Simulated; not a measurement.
A plane-wave DFT run (scalar-relativistic PAW potentials unless the input names others): input and command.

```yaml
crystal:
  lattice:
    - [-1.7865178371, 2.4025574352, 2.6524362802]
    - [1.7865178371, -2.4025574352, 2.6524362802]
    - [1.7865178371, 2.4025574352, -2.6524362802]
  atoms:
    - { symbol: Li, position: [0.7385686321, 0.2385686321, 0.5] }
    - { symbol: Li, position: [0.2614313679, 0.7614313679, 0.5] }
    - { symbol: C, position: [0.1307861647, 0.0, 0.1307861647] }
    - { symbol: C, position: [0.8692138353, 0.0, 0.8692138353] }
basis:
  ecutwfc: 420
kpoints:
  mp_grid: { grid: [8, 8, 8] }
hamiltonian:
  xc: pbesol
scf:
  occupations: { method: fixed }
  max_iter: 1
output:
  forces: true
  eigenvalues: true
  stress: true
```

```bash
dft run input.yaml --threads 1 --pin off --max-ram 4096MiB --backend cpu --events-out ev --progress --plain --runs-dir out
```

Abridged log:
```
Pseudopotentials: kind: paw
Pseudopotential: Li, paw, valence charge 3, recommended cutoff 420 eV (normal)
Pseudopotential: C, paw, valence charge 4, recommended cutoff 420 eV (normal)
Functional definition: PBEsol
Crystal: 4 atoms, lattice volume = 45.539 Å³
Basis set: ecut = 420 eV, 889 PW (Γ), exchange–correlation on 54×54×54 points (8 copies of the dense FFT grid, shifted against one another)
Bands: 11, of which v1, the nominal top of the filled ones, is band 7 counted from 1 (6 counted from 0)
Symmetry: 8 space group operations
Space group: Immm (ITA 71), of the structure as read, at distance tolerance 3.6e-5 Å
k-points: 95 of 512
Initial density: superposition of atomic densities (neutral atoms: chi_scale 0, normalization atom), corrected by the library's trained network
Initial wavefunctions: pseudopotential atomic-orbital guess
Functional: x = pbesol(κ = 0.804, μ = 0.12345679), c = pbesol(β = 0.046)
SCF iter   1: F=—  HF=-899.123549 eV  |F-HF|=—  |Δ(HF+E_count)|=         —  Δρ=5.99e-3  dr2=2.03e-2  ethr=1.77e-3  ⟨swp⟩=4.2  Hψ=10862  notcnv=0
Error: did not converge after 1 iterations: dr2 = 2.03e-2 (threshold 1.00e-7), under the density mixer `msr1`, which `scf.mixing.algorithm: auto` chose by the deck's other keys (type `scf.mixing.algorithm: msr1` to keep it); at k-index 0, counted from 0 in this SCF's own list of k-points, the highest band that the last eigensolve's fill by count filled, 1.068473 eV, and the lowest that it left empty, 4.439640 eV, lay 3.371e0 eV apart, the closest at any k-point: where those lie closer than the levels still move from one iteration to the next, and no symmetry of the run holds them equal, such a ...
```

What should be changed?

The fault is too few SCF iterations (scf.max_iter: not typed → 1, the first being the value of the sound run). Setting it back cures it. The run stopped without converging. A reference run on usual settings, whose relaxation ended at this geometry, converged, and the end of its own relaxation has pressure 0.00 GPa, largest force 0.000 eV/Å, gap on the mesh 3.16 eV.

Time: 1.2 s on 1 thread of Arm Neoverse V2, with other jobs on the host, peak memory 0.28 GiB.